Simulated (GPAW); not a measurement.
The system is GaAs.

```xyz
4
Lattice="3.9936 0.0000 0.0000 -1.9968 3.4586 0.0000 0.0000 0.0000 6.5861" Properties=species:S:1:pos:R:3 pbc="T T T"
As    1.9968    1.1529    5.7564
As    0.0000    2.3057    2.4633
Ga    1.9968    1.1529    3.2929
Ga    0.0000    2.3057    6.5860
```

Measurements of this composition are mostly on another form, of space group No. 216.

| Quantity | Value |
| --- | --- |
| Program | GPAW 26.7.0 |
| Task | relaxation of cell and atoms |
| Functional | PBEint |
| Potentials or basis | PAW data sets generated in the run's folder for this functional |
| Cutoff | 600 eV |
| Basis | pw |
| k mesh | 6 × 6 × 3 |
| Occupations | fermi-dirac, width 0.05 eV |
| Spin | no spin polarisation |

At the start: pressure 1.7 GPa; volume 22.74 Å³/atom.

Task: Where does the relaxation end?

Result: Over 5 steps the energy falls by 2.8 meV/atom and the volume is 23.29 Å³/atom (+2.4 %); space group P6_3mc (No. 186, to 0.05 Å).

Step by step:
| step | energy change (eV) | largest force (eV/Å) | pressure (GPa) | volume (Å³) |
| --- | --- | --- | --- | --- |
| 1 | 0.0000 | 0.0185 | 1.68 | 90.97 |
| 2 | -0.0023 | 0.0112 | 1.49 | 91.20 |
| 3 | -0.0110 | 0.0291 | 0.07 | 93.01 |
| 4 | -0.0110 | 0.0221 | 0.01 | 93.09 |
| 5 | -0.0111 | 0.0073 | -0.02 | 93.14 |

Final structure:
```
CELL_PARAMETERS angstrom
4.02653 0.00000 0.00000
-2.01327 3.48708 0.00000
0.00000 0.00000 6.63379
ATOMIC_POSITIONS crystal
As 0.66667 0.33333 0.87394
As 0.33333 0.66667 0.37394
Ga 0.66667 0.33333 0.50006
Ga 0.33333 0.66667 0.00006
```

Caveat: the real-space grid changes only in steps as the cell moves.

The PBEint cell relaxation behind this (4 atoms in its input) needed 90 s of wall time on one thread of Arm Neoverse V1. The host was shared with other jobs, which can slow a run.
